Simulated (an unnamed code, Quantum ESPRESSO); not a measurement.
This is a calculation of TlBi2 for the unnamed code. Atoms were shifted at random by some hundredths of an Å from the given cell, which wasn't relaxed again for these runs. The cell is a database's computed one, not the measured one.

The input input.yaml:

```yaml
crystal:
  lattice:
    - [5.7086645028, 0.0, 0.0]
    - [-2.8543322514, 4.9438484811, 0.0]
    - [0.0, 0.0, 3.39375558]
  atoms:
    - { symbol: Bi, position: [0.332634, 0.664119, 0.500111] }
    - { symbol: Bi, position: [0.668549, 0.33074, 0.487527] }
    - { symbol: Tl, position: [0.000682, 0.00256, 0.0035] }
kpoints:
  mp_grid: { grid: [6, 6, 8] }
scf:
  occupations: { method: fermi_dirac, width: 0.05 }
hamiltonian:
  xc: pbesol
  pseudopotentials: { kind: all_electron, lapw: { basis_error: 0.001 } }
output:
  forces: true
  stress: true
  eigenvalues: true
  populations: true
```

Potentials or basis: all-electron LAPW, scalar-relativistic.

Launch:

```console
$ dft run input.yaml --threads 2 --pin off --max-ram 8192MiB --backend cpu --events-out ev --progress --plain --runs-dir out
```

**Question.** Translate it to Quantum ESPRESSO 7.5. Potentials or basis there: PseudoDojo 0.4.1 SR PBEsol standard, cutoff 898 eV.

**Answer.** As run (cutoffs and basis follow the program's own potentials, and thresholds, step limits or extra output files can differ):

The input pw.in:

```
&CONTROL
  calculation = 'scf'
  prefix = 'pwscf'
  outdir = './tmp'
  pseudo_dir = './pseudo'
  tprnfor = .true.
  tstress = .true.
  disk_io = 'nowf'
/
&SYSTEM
  ibrav = 0
  nat = 3
  ntyp = 2
  ecutwfc = 66
  nbnd = 30
  occupations = 'smearing'
  smearing = 'fd'
  degauss = 0.00367493
/
&ELECTRONS
  conv_thr = 6d-10
  electron_maxstep = 120
  mixing_beta = 0.5
/
ATOMIC_SPECIES
Bi   208.9804 Bi.upf
Tl   204.3800 Tl.upf
CELL_PARAMETERS angstrom
   5.7086645028    0.0000000000    0.0000000000
  -2.8543322514    4.9438484811    0.0000000000
   0.0000000000    0.0000000000    3.3937555800
ATOMIC_POSITIONS crystal
Bi     0.3326340000    0.6641190000    0.5001110000
Bi     0.6685490000    0.3307400000    0.4875270000
Tl     0.0006820000    0.0025600000    0.0035000000
K_POINTS automatic
6 6 8 0 0 0
```

Potentials or basis: PseudoDojo 0.4.1 SR PBEsol standard.

Launch:

```sh
$ OMP_NUM_THREADS=1 mpirun -n 2 pw.x -nk 2 -in pw.in > pw.out
```

Both were run:

|  | unnamed code | Quantum ESPRESSO |
| --- | --- | --- |
| Pressure | -1.9 GPa | -1.9 GPa |

Where the unnamed code's input types no cutoff or centring, it takes its own default and a Γ-centred mesh.

Pressure is positive in compression.

Wall times with 3 atoms in the input: PBEsol single point in the unnamed code, 1.8 min on 2 threads, on Arm Neoverse V2. The hosts were shared, and the unnamed code was a development build.
